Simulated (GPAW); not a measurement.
Wanted: an ASE script for a GPAW 26.7.0 run.

```
Task                : band structure
Functional          : LDA
Potentials or basis : the program's PAW data sets (release 1.2.1) made for this functional
Cutoff              : 600 eV
Basis               : pw
k mesh              : 3 × 3 × 3
Occupations         : fermi-dirac, width 0.05 eV
Spin                : non-collinear spin, zero start, spin-orbit coupling
Starting moments    : [[0.0, 0.0, 0.0], [0.0, 0.0, 0.0]] μB
Ranks               : 4
Maxiter             : 150
Band path           : GXMGRX,MR
Band points         : 100
```

The structure of TlCl lies in TlCl.cif:

```cif
data_TlCl
_cell_length_a 3.83400000
_cell_length_b 3.83400000
_cell_length_c 3.83400000
_cell_angle_alpha 90.00000000
_cell_angle_beta 90.00000000
_cell_angle_gamma 90.00000000
_space_group_name_H-M_alt 'P1'
_space_group_name_Hall 'P 1'
_space_group_IT_number 1
loop_
_space_group_symop_operation_xyz
'x,y,z'
loop_
_atom_site_label
_atom_site_type_symbol
_atom_site_symmetry_multiplicity
_atom_site_Wyckoff_symbol
_atom_site_fract_x
_atom_site_fract_y
_atom_site_fract_z
_atom_site_occupancy
Tl1 Tl 1 a 0.0000000000 0.0000000000 0.0000000000 1
Cl1 Cl 1 a 0.5000000000 0.5000000000 0.5000000000 1
```

One way to write it, as run:

run.py

```python
from ase.dft.bandgap import bandgap
from ase.io import read, write
from ase.parallel import parprint
from gpaw import GPAW, PW

atoms = read('TlCl.cif')

calc = GPAW(mode=PW(600),
            xc='LDA',
            kpts={'size': (3, 3, 3), 'gamma': True},
            occupations={'name': 'fermi-dirac', 'width': 0.05},
            magmoms=[[0.0, 0.0, 0.0], [0.0, 0.0, 0.0]],
            soc=True,
            symmetry='off',
            nbands=32,
            convergence={'density': 1e-05, 'energy': 1e-05},
            maxiter=150,
            txt='gpaw.txt')
atoms.calc = calc
energy = atoms.get_potential_energy()
forces = atoms.get_forces()
calc.write('gs.gpw')
write('result.traj', atoms)
parprint(f'Energy: {energy:.6f} eV')
parprint('Forces (eV/A):')
parprint(forces.round(4))
parprint('Moments:')
parprint(calc.get_non_collinear_magnetic_moments().round(3))
parprint('Fermi level:', round(calc.get_fermi_level(), 4), 'eV')
parprint(f'Gap: {bandgap(calc)[0]:.4f} eV, direct: {bandgap(calc, direct=True)[0]:.4f} eV')

path = atoms.cell.bandpath('GXMGRX,MR', npoints=100, eps=1e-4)
bs_calc = calc.fixed_density(kpts=path, symmetry='off', nbands=57,
                             convergence={'bands': 'CBM+6.0', 'eigenstates': 1e-6}, txt='bands.txt')
bs = bs_calc.band_structure()
bs.write('bs.json')
parprint(f'Gap on the path: {bandgap(bs_calc)[0]:.4f} eV')
```

Potentials or basis: the program's PAW data sets (release 1.2.1) made for this functional, pw.

Run with:

```sh
$ OMP_NUM_THREADS=1 mpirun -n 4 gpaw python run.py
```

It gave:

* Band gap along the path: 1.05 eV, indirect (least direct gap 1.55 eV)
* Net moment: 0.00 μB per cell

Caveat: the k mesh is coarse (spacing up to 0.55 Å⁻¹), so the values aren't converged; this program's spin-orbit splittings come out too wide for heavy elements.

Wall time 7.6 min on 4 MPI ranks on Arm Neoverse N1, with other jobs on the host, peak memory 0.45 GiB a rank.
